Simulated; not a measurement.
**LaP: the effect of functional**

The system is LaP.

```xyz
2
Lattice="0.0000 3.0521 3.0521 3.0521 0.0000 3.0521 3.0521 3.0521 0.0000" Properties=species:S:1:pos:R:3 pbc="T T T"
La    0.0000    0.0000    0.0000
P     3.0521    3.0521    3.0521
```

The cell isn't the ideal one: volume scaled by 1.04.

Alike in all runs:

* Program: an electronic-structure code
* Task: single point
* Potentials or basis: built-in PAW
* k mesh: 8 × 8 × 8
* Occupations: fermi-dirac, width 0.05 eV
* Spin: no spin polarisation

Question: One run gave: gap on the mesh 0.14 eV; pressure -1.2 GPa. Which functional did it use?
A. PBEsol
B. r2SCAN
C. LDA

Answer: B.

```csv
functional,cutoff,gap on the mesh (eV),pressure (GPa)
LDA,420 eV (not typed: the program's choice for these potentials),none,-5.7
PBEsol,420 eV (not typed: the program's choice for these potentials),none,-4.3
r2SCAN,500 eV (not typed: the program's choice for these potentials),0.14,-1.2
```

Caveats: the PAW data sets come from PBE, with cores solved anew for the run's functional, which leaves a small shift of forces and pressure; the magnetic or orbital state may not be the lowest (some runs); spin-orbit coupling is left out, which moves the levels of the heavy elements (some runs).

A k mesh can miss the band edges.

A gap of «none» marks a metal or a gap under the smearing width.

Wall time of the runs with 2 atoms in the input: LDA single point, 0.9 s on 2 threads of Arm Neoverse V1; PBEsol single point, 1.2 s on 2 threads of Arm Neoverse V1; r2SCAN single point, 5.4 s on one thread of Intel Xeon at 2.3 GHz. Each time covers all that its run computed. The hosts were shared with other jobs. The program was a development build.
